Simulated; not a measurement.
**MgF2: the band gap up the ladder of functionals**

One table from this session's results is given with a row withheld; the runs are named, their logs left out.

The runs shown are made with an electronic-structure code. PAW datasets, plane waves. Calculated at 0 K for a non-magnetic cell.

## The structure to begin with

The cell was relaxed beforehand with r2SCAN.

The symmetry is Imma (No. 74, orthorhombic); conventional cell a = 3.861 Å, b = 6.346 Å, c = 8.827 Å, 18.02 Å³ an atom. Around Mg lie 5 F at 1.87–2.00 Å; around F lie 3 Mg at 1.98–2.00 Å; around F lie 2 Mg at 1.87 Å.

Coordinates:

```cif
data_structure
_symmetry_space_group_name_H-M 'P 1'
_symmetry_Int_Tables_number 1
_cell_length_a 5.7660
_cell_length_b 5.7660
_cell_length_c 6.3465
_cell_angle_alpha 123.333
_cell_angle_beta 123.333
_cell_angle_gamma 39.119
_cell_volume 108.14
loop_
_atom_site_label
_atom_site_type_symbol
_atom_site_fract_x
_atom_site_fract_y
_atom_site_fract_z
_atom_site_occupancy
Mg1 Mg 0.88889 0.88889 0.13905 1
Mg2 Mg 0.11111 0.11111 0.86095 1
F1 F 0.66182 0.66182 0.91147 1
F2 F 0.00000 0.00000 0.50000 1
F3 F 0.33818 0.33818 0.08853 1
F4 F 0.00000 0.00000 0.00000 1
```

Set-up of the first run:

Contents of input.yaml:

```yaml
crystal:
  lattice:
    - [5.4212499531, -1.9303576464, 0.3605665731]
    - [5.4212499531, 1.9303576464, 0.3605665731]
    - [-4.0350000815, 0.0, 4.8986072215]
  atoms:
    - { symbol: Mg, position: [0.8888878397, 0.8888878397, 0.1390534511] }
    - { symbol: Mg, position: [0.1111121603, 0.1111121603, 0.8609465489] }
    - { symbol: F, position: [0.6618180572, 0.6618180572, 0.9114749799] }
    - { symbol: F, position: [0.0, 0.0, 0.5] }
    - { symbol: F, position: [0.3381819428, 0.3381819428, 0.0885250201] }
    - { symbol: F, position: [0.0, 0.0, 0.0] }
kpoints:
  mp_grid: { grid: [8, 8, 6] }
  band_path:
    path:
      - [[0.0, 0.0, 0.0], [-0.2978197630147, 0.2978197630147, -2.234987071964e-17]]
      - [[-0.7021802369853, -0.2978197630147, -7.198631465154e-17], [-0.5, -0.5, -7.198631465154e-17], [0.0, 0.0, 0.0], [-0.5, -0.5, 0.5], [-0.7499280067454, -0.2500719932546, 0.5]]
      - [[-0.2500719932546, 0.2500719932546, 0.5], [-3.112724488494e-19, -3.112724488494e-19, 0.5], [0.0, 0.0, 0.0]]
      - [[-0.5, 7.14092754532e-17, 0.5], [0.0, 0.0, 0.0], [-0.5, 4.018255011193e-17, -5.763244639648e-17]]
    npoints: 10
hamiltonian:
  xc: pbe
scf:
  occupations: { method: fermi_dirac, width: 0.02 }
  n_extra_bands: 5
output:
  forces: true
  stress: true
  eigenvalues: true
```

Launch:

```sh
> dft run input.yaml --threads 4 --pin off --max-ram 6451MiB --backend cpu --events-out ev --progress --plain --runs-dir out
```

Steps of the session up to this table: PBE bands along the symmetry lines; Single point with r2SCAN; HSE06 at the same geometry; PBE0 at the same geometry.

One table of the session follows, with a row left open; its other results are not shown here.

| level | gap (eV) |
| --- | --- |
| PBE | 6.51 |
| r2SCAN | ? |
| HSE06 | 8.60 |
| PBE0 | 9.38 |

Q: Estimate the row for r2SCAN from the others.

The run gave: gap (eV): 7.33. In the column «gap (eV)» it lies between PBE (6.51) and HSE06 (8.60).

Meshes: PBE 8×8×6, r2SCAN 8×8×6, HSE06 4×4×4, PBE0 4×4×4

The gap runs from 6.51 eV (PBE) to 9.38 eV (PBE0). Against HSE06, PBE is short by 2.09 eV, at 76 % of it, and r2SCAN 85 %. PBE0 lies 0.78 eV above HSE06, which differs from it by screening the long-range exchange.

To keep in mind: Warnings in the runs' records: stress scf threshold loose, stress exchange threshold loose, xc potential rough in thin density.

Wall-clock times with 6 atoms in the input: PBE band structure, 6 s; r2SCAN single point, 13 s; PBE0 single point, 65 s; HSE06 single point, 67 s. They ran on 4 threads of Arm Neoverse V1. This isn't a like-for-like benchmark. The hosts were shared, and the program was a development build.
